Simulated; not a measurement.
# TiPd (Pm-3m): further runs

The runs below take TiPd through single point, with PBE.

Program: an electronic-structure code. These are calculated values, not measurements. Logs are shortened: lines on timing, memory, paths and dates and some standing lists are left out, and cuts for length are marked.

### Step 1. The crystal as given

It takes space group Pm-3m (No. 221, cubic). Conventional cell: a = 3.180 Å, b = 3.180 Å, c = 3.180 Å, α = 90.00°, β = 90.00°, γ = 90.00°. Around Pd (site symmetry m-3m) lie 8 Ti at 2.75 Å. Ti (site symmetry m-3m) is surrounded by 8 Pd at 2.75 Å.

### Step 2. Single point, PBE

input.yaml

```yaml
crystal:
  lattice:
    - [3.18, 0.0, 0.0]
    - [0.0, 3.18, 0.0]
    - [0.0, 0.0, 3.18]
  atoms:
    - { symbol: Pd, position: [0.0, 0.0, 0.0] }
    - { symbol: Ti, position: [0.5, 0.5, 0.5] }
hamiltonian:
  xc: pbe
  pseudopotentials: { kind: paw }
kpoints:
  mp_grid: { grid: [8, 8, 8] }
scf:
  occupations: { method: gaussian, width: 0.013 }
output:
  forces: true
  stress: true
  eigenvalues: true
```

Potentials or basis: built-in PAW.

Run with:

```sh
$ dft run input.yaml --threads 2 --pin off --max-ram 5632MiB --backend cpu --events-out ev --progress --plain --runs-dir out
```

Output:

```text
Warning: RAYON_NUM_THREADS=2 ignored (pool sized by the plan → 2); use --threads N
Engine: dft, x86_64-unknown-linux-gnu
Pseudopotentials: kind: paw
Pseudopotential: Pd, paw, valence charge 18, recommended cutoff 420 eV (normal), Pd.paw
Pseudopotential: Ti, paw, valence charge 12, recommended cutoff 420 eV (normal), Ti.paw
Functional definition: PBE
  parameter kappa = 0.804
  parameter beta = 0.06672455060314922
  exchange = pbe_x(kappa = kappa, mu = beta*pi^2/3)
  correlation = pbe_c(beta = beta)
Crystal: 2 atoms, lattice volume = 32.157 Å³
Basis set: ecut = 420 eV, 619 PW (Γ), exchange–correlation on 48×48×48 points (8 copies of the dense FFT grid, shifted against one another)
Bands: 19, of which v1, the nominal top of the filled ones, is band 15 counted from 1 (14 counted from 0)
Symmetry: 48 space group operations
Space group: Pm-3m (ITA 221), of the structure as read, at distance tolerance 3.2e-5 Å
k-points: 35 of 512
Non-local potential: Pd, projectors of the file, l = 0: 2, l = 1: 2, l = 2: 2, l = 3: 1
Non-local potential: Ti, projectors of the file, l = 0: 3, l = 1: 2, l = 2: 3, l = 3: 1
PAW form: soft (Blöchl's): semilocal exchange-correlation on the pseudo side does not see the compensation charge
PAW one-centre angular grid: Pd, 590 points (default); XC on 64 Gauss nodes
PAW one-centre angular grid: Ti, 590 points (default); XC on 64 Gauss nodes
Initial density: superposition of atomic densities (neutral atoms: chi_scale 0, normalization atom), corrected by the library's trained network
Initial wavefunctions: pseudopotential atomic-orbital guess
Functional: x = pbe(κ = 0.804, μ = 0.2195149727645171), c = pbe(β = 0.06672455060314922)
SCF iter   1: F=—  HF=-9473.437161 eV  |F-HF|=—  |Δ(HF+E_count)|=         —  Δρ=3.06e-3  dr2=2.98e-3  ethr=1.77e-3  ⟨swp⟩=5.9  Hψ=2769  notcnv=0
preconditioner: auto → none  [metal: Δε(μ)=0.012 eV  Ē_g=4.523 eV  σ=0.013 eV  W_gap=0.49  n_scr=6 (ndim 8)  ℏωp=24.5 eV  f_vac=0.000  D(μ)=7.36/eV (n_scr^D=146)  sad-step TF]
SCF iter   2: F=—  HF=-9473.437840 eV  |F-HF|=—  |Δ(HF+E_count)|=   6.80e-4  Δρ=2.15e-3  dr2=1.91e-3  ethr=9.94e-6  ⟨swp⟩=2.0  Hψ=1182  notcnv=0  defer=10
SCF iter   3: F=—  HF=-9473.437722 eV  |F-HF|=—  |Δ(HF+E_count)|=   1.18e-4  Δρ=7.47e-4  dr2=1.43e-4  ethr=6.37e-6  ⟨swp⟩=2.0  Hψ=861  notcnv=0  defer=10
SCF iter   4: F=—  HF=-9473.437685 eV  |F-HF|=—  |Δ(HF+E_count)|=   3.70e-5  Δρ=1.33e-4  dr2=4.35e-6  ethr=4.76e-7  ⟨swp⟩=2.7  Hψ=1119  notcnv=0  defer=10
SCF iter   5: F=—  HF=-9473.437672 eV  |F-HF|=—  |Δ(HF+E_count)|=   1.31e-5  Δρ=3.01e-5  dr2=2.58e-7  ethr=1.45e-8  ⟨swp⟩=2.2  Hψ=957  notcnv=0  defer=10
SCF iter   6: F=-9473.437672 eV  HF=-9473.437672 eV  |F-HF|=1.89e-10  |Δ(HF+E_count)|=   8.05e-8  Δρ=5.10e-6  dr2=5.91e-9  ethr=3.33e-10  ⟨swp⟩=5.1  Hψ=2476  notcnv=0
SCF 1 converged in 6 iterations: F = -9473.437672 eV  dr2 = 5.91e-9
SCF converged after 6 iterations
Free energy (F): -9473.437672 eV
Harris-Foulkes:  -9473.437672 eV  (|F-HF|=1.89e-10)
Internal energy: -9473.437031 eV  (E = F + TS)
E sigma→0 (E₀):  -9473.437352 eV
Entropy (-TS):   -0.000641 eV (-0.320 meV/atom)
Fermi energy:    16.883235 eV
--- Per-component energies (eV) ---
  E_band       = -329.918249
  E_kinetic    = 785.166014
  E_local      = -2749.507268  (includes V_loc(G=0)·N_el)
  E_nonlocal   = 222.517663
  E_hartree    = 1122.631319
  E_xc         = -266.946737
  E_vxc        = -334.620266  (∫ρ·V_xc dr)
  E_paw        = -4796.542888  (= ΣΔE_a)
  E_vpaw       = -498.736690  (= ΣTr[D̂ρ^β])
  E_aug_tail   = 0.000351  (compensation charges beyond the density's cutoff)
  E_ewald      = -3790.755485
  E_smearing   = -0.000641  (= −TS)
  E_closure    = 0.000000  (closes the sum)
  Σ components = -9473.437672   (vs F -9473.437672, Δ=0.00e0)
--- Forces (eV/Å), atoms counted from 1 ---
  atom   1  Pd    -0.00000000     0.00000000     0.00000000
  atom   2  Ti     0.00000000     0.00000000     0.00000000
  max |Σ_I F_I| component: 8.94e-30 eV/Å
--- Stress (GPa, compression-positive) ---
       -0.408793       0.000000       0.000000
       -0.000000      -0.408793       0.000000
        0.000000       0.000000      -0.408793
  P = ⅓ Tr σ = -0.4088 GPa (-4.088 kbar)
--- Band table (eV; the first three rows and the last of 35) ---
  k-point 0: bands = ["-68.1494", "-40.6026", "-33.8451", "-33.8451", "-33.8451", "-16.7609", "-16.7609", "-16.7609", "9.6632", "11.8652", "11.8652", "13.9486", "13.9486", "13.9486", "17.3803", "17.3803", "19.0275", "19.0275", "19.0275"]
  k-point 1: bands = ["-68.1490", "-40.6010", "-33.8507", "-33.8445", "-33.8445", "-16.7846", "-16.7598", "-16.7598", "9.9427", "11.9680", "12.0244", "13.9017", "13.9017", "13.9999", "17.2174", "17.4355", "18.6821", "18.6821", "18.9453"]
  k-point 2: bands = ["-68.1482", "-40.5970", "-33.8644", "-33.8430", "-33.8430", "-16.8413", "-16.7571", "-16.7571", "10.7140", "12.2447", "12.4456", "13.7925", "13.7925", "14.1307", "16.7958", "17.4712", "18.0171", "18.0171", "18.7406"]
  k-point 34: bands = ["-68.1425", "-40.5625", "-33.8798", "-33.8798", "-33.8798", "-16.8867", "-16.8867", "-16.8867", "12.6069", "12.6069", "12.6069", "15.0666", "15.0666", "15.2704", "15.2704", "15.2704", "19.2319", "19.2319", "23.7114"]
```

Wall time 0.29 s (2 threads of AMD EPYC 9R45 (Zen 5), shared host); peak memory 0.36 GiB.

Results:

```yaml
Free_energy: -9473.4377 eV
Pressure: -0.4 GPa
Band_gap_on_the_k_mesh: none (metal or under the smearing width)
```

### Step 3. Single point, PBE

input.yaml, as its differences from that of step 2:

```diff
@@ -14,3 +14,3 @@
 scf:
-  occupations: { method: gaussian, width: 0.013 }
+  occupations: { method: gaussian, width: 0.014 }
 output:
```

Potentials or basis: built-in PAW.

Run with:

```sh
$ dft run input.yaml --threads 2 --pin off --max-ram 5632MiB --backend cpu --events-out ev --progress --plain --runs-dir out
```

Wall time 0.28 s (2 threads of AMD EPYC 9R45 (Zen 5), shared host); peak memory 0.37 GiB.

Results (log left out):

```yaml
Free_energy: -9473.4377 eV
Pressure: -0.4 GPa
Band_gap_on_the_k_mesh: none (metal or under the smearing width)
```

Levels at points of the mesh, in eV from the Fermi level:
| k point | band 13 | band 14 | band 15 | band 16 | band 17 | band 18 |
| --- | --- | --- | --- | --- | --- | --- |
| (0.00, 0.00, 0.00) | -2.93 | -2.93 | 0.50 | 0.50 | 2.14 | 2.14 |
| (0.00, 0.00, -0.50) | -3.24 | -2.55 | -0.79 | -0.49 | 0.41 | 0.41 |
| (0.00, -0.50, -0.50) | -1.86 | -0.66 | 0.55 | 0.55 | 0.92 | 2.18 |
| (-0.50, -0.50, -0.50) | -1.82 | -1.61 | -1.61 | -1.61 | 2.35 | 2.35 |

### Step 4. Single point, PBE

input.yaml, as its differences from that of step 3:

```diff
@@ -14,3 +14,3 @@
 scf:
-  occupations: { method: gaussian, width: 0.014 }
+  occupations: { method: gaussian, width: 0.015 }
 output:
```

Potentials or basis: built-in PAW.

Run with:

```sh
$ dft run input.yaml --threads 2 --pin off --max-ram 5632MiB --backend cpu --events-out ev --progress --plain --runs-dir out
```

Output:

```text
Warning: RAYON_NUM_THREADS=2 ignored (pool sized by the plan → 2); use --threads N
[... 9 set-up lines as earlier in the session ...]
Crystal: 2 atoms, lattice volume = 32.157 Å³
Basis set: ecut = 420 eV, 619 PW (Γ), exchange–correlation on 48×48×48 points (8 copies of the dense FFT grid, shifted against one another)
Bands: 19, of which v1, the nominal top of the filled ones, is band 15 counted from 1 (14 counted from 0)
[... 2 set-up lines as earlier in the session ...]
k-points: 35 of 512
[... 7 set-up lines as earlier in the session ...]
[... 9 lines left out ...]
SCF converged after 6 iterations
Free energy (F): -9473.437776 eV
Harris-Foulkes:  -9473.437776 eV  (|F-HF|=4.78e-10)
Internal energy: -9473.436953 eV  (E = F + TS)
E sigma→0 (E₀):  -9473.437365 eV
Entropy (-TS):   -0.000823 eV (-0.412 meV/atom)
Fermi energy:    16.883661 eV
--- Per-component energies (eV) ---
  E_band       = -329.918891
  E_kinetic    = 785.164712
  E_local      = -2749.506043  (includes V_loc(G=0)·N_el)
  E_nonlocal   = 222.518234
  E_hartree    = 1122.630274
  E_xc         = -266.946166
  E_vxc        = -334.619532  (∫ρ·V_xc dr)
  E_paw        = -4796.542829  (= ΣΔE_a)
  E_vpaw       = -498.736053  (= ΣTr[D̂ρ^β])
  E_aug_tail   = 0.000351  (compensation charges beyond the density's cutoff)
  E_ewald      = -3790.755485
  E_smearing   = -0.000823  (= −TS)
  E_closure    = 0.000000  (closes the sum)
  Σ components = -9473.437776   (vs F -9473.437776, Δ=0.00e0)
--- Forces (eV/Å), atoms counted from 1 ---
  atom   1  Pd    -0.00000000     0.00000000    -0.00000000
  atom   2  Ti     0.00000000    -0.00000000    -0.00000000
  max |Σ_I F_I| component: 4.77e-29 eV/Å
--- Stress (GPa, compression-positive) ---
       -0.410436       0.000000       0.000000
        0.000000      -0.410436       0.000000
        0.000000       0.000000      -0.410436
  P = ⅓ Tr σ = -0.4104 GPa (-4.104 kbar)
--- Band table (eV; the first three rows and the last of 35) ---
  k-point 0: bands = ["-68.1495", "-40.6025", "-33.8452", "-33.8452", "-33.8452", "-16.7608", "-16.7608", "-16.7608", "9.6632", "11.8651", "11.8651", "13.9486", "13.9486", "13.9486", "17.3804", "17.3804", "19.0276", "19.0276", "19.0276"]
  k-point 1: bands = ["-68.1491", "-40.6009", "-33.8508", "-33.8446", "-33.8446", "-16.7845", "-16.7597", "-16.7597", "9.9427", "11.9680", "12.0243", "13.9016", "13.9016", "13.9999", "17.2175", "17.4355", "18.6822", "18.6822", "18.9454"]
  k-point 2: bands = ["-68.1483", "-40.5969", "-33.8645", "-33.8431", "-33.8431", "-16.8412", "-16.7570", "-16.7570", "10.7140", "12.2446", "12.4456", "13.7924", "13.7924", "14.1306", "16.7958", "17.4713", "18.0172", "18.0172", "18.7407"]
  k-point 34: bands = ["-68.1426", "-40.5624", "-33.8799", "-33.8799", "-33.8799", "-16.8866", "-16.8866", "-16.8866", "12.6068", "12.6068", "12.6068", "15.0665", "15.0665", "15.2705", "15.2705", "15.2705", "19.2320", "19.2320", "23.7114"]
```

Wall time 0.29 s (2 threads of AMD EPYC 9R45 (Zen 5), shared host); peak memory 0.37 GiB.

Results:

| Property | Result |
| --- | --- |
| Free energy | -9473.4378 eV |
| Pressure | -0.4 GPa |
| Band gap on the k mesh | none (metal or under the smearing width) |

Levels at points of the mesh, in eV from the Fermi level:
| k point | band 11 | band 12 | band 13 | band 14 | band 15 | band 16 | band 17 | band 18 | band 19 |
| --- | --- | --- | --- | --- | --- | --- | --- | --- | --- |
| (0.00, 0.00, 0.00) | -5.02 | -2.94 | -2.94 | -2.94 | 0.50 | 0.50 | 2.14 | 2.14 | 2.14 |
| (0.00, 0.00, -0.50) | -3.40 | -3.24 | -3.24 | -2.55 | -0.79 | -0.49 | 0.41 | 0.41 | 1.55 |
| (0.00, -0.50, -0.50) | -3.86 | -3.86 | -1.86 | -0.66 | 0.55 | 0.55 | 0.92 | 2.18 | 2.18 |
| (-0.50, -0.50, -0.50) | -4.28 | -1.82 | -1.82 | -1.61 | -1.61 | -1.61 | 2.35 | 2.35 | 6.83 |

### Step 5. Single point, PBE

input.yaml, as its differences from that of step 4:

```diff
@@ -14,3 +14,3 @@
 scf:
-  occupations: { method: gaussian, width: 0.015 }
+  occupations: { method: gaussian, width: 0.016 }
 output:
```

Run with:

```sh
$ dft run input.yaml --threads 2 --pin off --max-ram 5632MiB --backend cpu --events-out ev --progress --plain --runs-dir out
```

Wall time 0.28 s (2 threads of AMD EPYC 9R45 (Zen 5), shared host); peak memory 0.37 GiB.

It converged, with:

- Free energy: -9473.4378 eV
- Pressure: -0.4 GPa
- Band gap on the k mesh: none (metal or under the smearing width)

Levels at points of the mesh, in eV from the Fermi level:
| k point | band 11 | band 12 | band 13 | band 14 | band 15 | band 16 | band 17 | band 18 | band 19 |
| --- | --- | --- | --- | --- | --- | --- | --- | --- | --- |
| (0.00, 0.00, 0.00) | -5.02 | -2.94 | -2.94 | -2.94 | 0.50 | 0.50 | 2.14 | 2.14 | 2.14 |
| (0.00, 0.00, -0.50) | -3.40 | -3.24 | -3.24 | -2.55 | -0.79 | -0.49 | 0.41 | 0.41 | 1.55 |
| (0.00, -0.50, -0.50) | -3.86 | -3.86 | -1.86 | -0.66 | 0.55 | 0.55 | 0.92 | 2.18 | 2.18 |
| (-0.50, -0.50, -0.50) | -4.28 | -1.82 | -1.82 | -1.61 | -1.61 | -1.61 | 2.35 | 2.35 | 6.83 |

### Step 6. Overview

| smearing | gap on the mesh (eV) | pressure (GPa) |
| --- | --- | --- |
| gaussian 0.013 eV | none | -0.4 |
| gaussian 0.014 eV | none | -0.4 |
| gaussian 0.015 eV | none | -0.4 |
| gaussian 0.016 eV | none | -0.4 |

Alike in all rows: task single point; level PBE; potentials or basis built-in PAW; no spin polarisation; cell as given; k mesh 8 × 8 × 8; cutoff (eV) 420.

Every run on the cell as given and a fine mesh finds a metal.

Absolute energies hang on the potentials; compare differences alone.
